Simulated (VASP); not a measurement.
The system is TiSe2.

```
Se Ti
1.0
     3.53600    0.00000    0.00000
    -1.76800    3.06227    0.00000
     0.00000    0.00000    6.00400
Se Ti
2 1
Direct
  0.66667 0.33333 0.74480
  0.33333 0.66667 0.25520
  0.00000 0.00000 0.00000
```

* Program: VASP 6.6.1
* Task: relaxation of cell and atoms
* Functional: revPBE
* Dispersion: D3(BJ)
* Potentials or basis: VASP PAW PBE potentials, release 64 (Se, Ti_sv)
* Cutoff: 600 eV
* k mesh: 9 × 9 × 5
* Occupations: fermi-dirac, width 0.05 eV
* Spin: no spin polarisation

At the start: pressure -2.9 GPa; volume 21.67 Å³/atom.

Question: How do energy, volume and symmetry change on relaxing?

Answer: Over 14 steps the energy falls by 24.8 meV/atom and the volume is 19.71 Å³/atom (-9.1 %); space group P-3m1 (No. 164, to 0.05 Å).

Step by step:
```csv
step,energy change (eV),largest force (eV/Å),pressure (GPa),volume (Å³)
1,0.0000,0.1697,-2.85,65.01
2,-0.0256,0.6433,1.47,61.45
3,-0.0278,0.5351,0.43,62.21
4,-0.0492,0.3052,0.15,61.31
5,-0.0572,0.0354,-0.18,60.23
6,-0.0685,0.0183,0.07,59.50
7,-0.0734,0.0110,0.43,58.73
8,-0.0734,0.0143,0.47,58.67
9,-0.0737,0.0992,-0.57,59.37
10,-0.0742,0.0631,-0.17,59.07
11,-0.0744,0.0076,0.07,59.12
12,-0.0745,0.0146,0.01,59.11
13,-0.0745,0.0117,0.01,59.11
14,-0.0745,0.0069,0.03,59.12
```

Final structure:
```yaml
crystal:
  lattice:
    - [3.45292, 0.00000, 0.00000]
    - [-1.72646, 2.99032, 0.00000]
    - [0.00000, 0.00000, 5.72602]
  atoms:
    - { symbol: Se, position: [0.66667, 0.33333, 0.72771] }
    - { symbol: Se, position: [0.33333, 0.66667, 0.27229] }
    - { symbol: Ti, position: [0.00000, 0.00000, 0.00000] }
```

Caveat: the PAW data sets were made with another functional, which shifts forces and pressure a little.

The revPBE+D3(BJ) cell relaxation behind this (3 atoms in its input) took 9.6 min (wall time) on one MPI rank of Intel Xeon 6975P-C (Granite Rapids). Command: `mpirun -np 1 vasp_std > vasp.out`. The host was shared with other jobs, which can slow a run.
